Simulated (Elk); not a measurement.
Density of states of BeSe

```cif
data_structure
_symmetry_space_group_name_H-M 'P 1'
_symmetry_Int_Tables_number 1
_cell_length_a 3.6543
_cell_length_b 3.6543
_cell_length_c 3.6543
_cell_angle_alpha 60.000
_cell_angle_beta 60.000
_cell_angle_gamma 60.000
_cell_volume 34.51
loop_
_atom_site_label
_atom_site_type_symbol
_atom_site_fract_x
_atom_site_fract_y
_atom_site_fract_z
_atom_site_occupancy
Be1 Be 0.00000 0.00000 0.00000 1
Se1 Se 0.75000 0.75000 0.75000 1
```

The runs use the primitive cell with vectors (0.000, 2.584, 2.584), (2.584, 0.000, 2.584), (2.584, 2.584, 0.000) Å, to which the k mesh refers.

The cell is the one relaxed in the Materials Project (mp-1541), not relaxed further here; entries there can be hypothetical.

Level of theory: DFT, PBE, all-electron APW+lo, Dirac cores, scalar-relativistic bands (Elk 11.2.3 with local patches).

Sampling and basis: a Γ-centred 9×9×9 k mesh, Fermi–Dirac smearing of 0.0272 eV, R·Kmax = 8 on the mean sphere radius, lmax = 10, no spin polarisation; no run of a second program bears this one out, and levels, gaps and moments can depend on Elk's basis and start.

Question: Which of the resolved shells contributes most in the top eV of the valence band?

Answer: Se p, with 54 % of all states there; Be p follows with 6 %.

Question: Tabulate the density of states.

Answer: States per eV and cell, averaged over 0.6 eV, from -12.5 to 6.9 eV, with energies (bin centres) from the valence-band top; empty bins are left out. The partial columns, the largest 5 alone, are parts inside the muffin-tin spheres by angular momentum, or the part between the spheres (interstitial), summed over atoms of an element.
```tsv
E (eV)	total	interstitial	Se p	Se s	Be p	Se d
-12.3	1.87	0.49	0.00	1.32	0.03	0.00
-11.8	0.64	0.16	0.00	0.47	0.01	0.00
-5.4	0.27	0.15	0.09	0.00	0.01	0.00
-4.8	1.55	0.83	0.54	0.02	0.03	0.01
-4.3	0.91	0.47	0.33	0.02	0.02	0.00
-3.7	0.82	0.41	0.32	0.02	0.04	0.00
-3.1	1.12	0.54	0.46	0.01	0.06	0.01
-2.5	1.60	0.74	0.70	0.01	0.11	0.01
-1.9	1.65	0.72	0.77	0.01	0.12	0.01
-1.4	1.49	0.60	0.75	0.00	0.11	0.01
-0.8	0.78	0.30	0.42	0.00	0.05	0.01
-0.2	0.19	0.07	0.11	0.00	0.01	0.00
2.7	0.01	0.01	0.00	0.00	0.00	0.00
3.3	0.16	0.12	0.00	0.01	0.02	0.01
3.8	0.40	0.28	0.01	0.02	0.04	0.03
4.4	1.15	0.75	0.04	0.08	0.13	0.09
5.0	1.76	1.12	0.08	0.11	0.19	0.15
5.6	1.02	0.62	0.09	0.03	0.11	0.10
6.2	1.87	1.12	0.20	0.04	0.22	0.18
6.7	1.47	0.87	0.17	0.03	0.19	0.14
```

Run time: the Elk run behind this (2 atoms in its input) needed 57 s of wall time on one thread (processor not recorded).
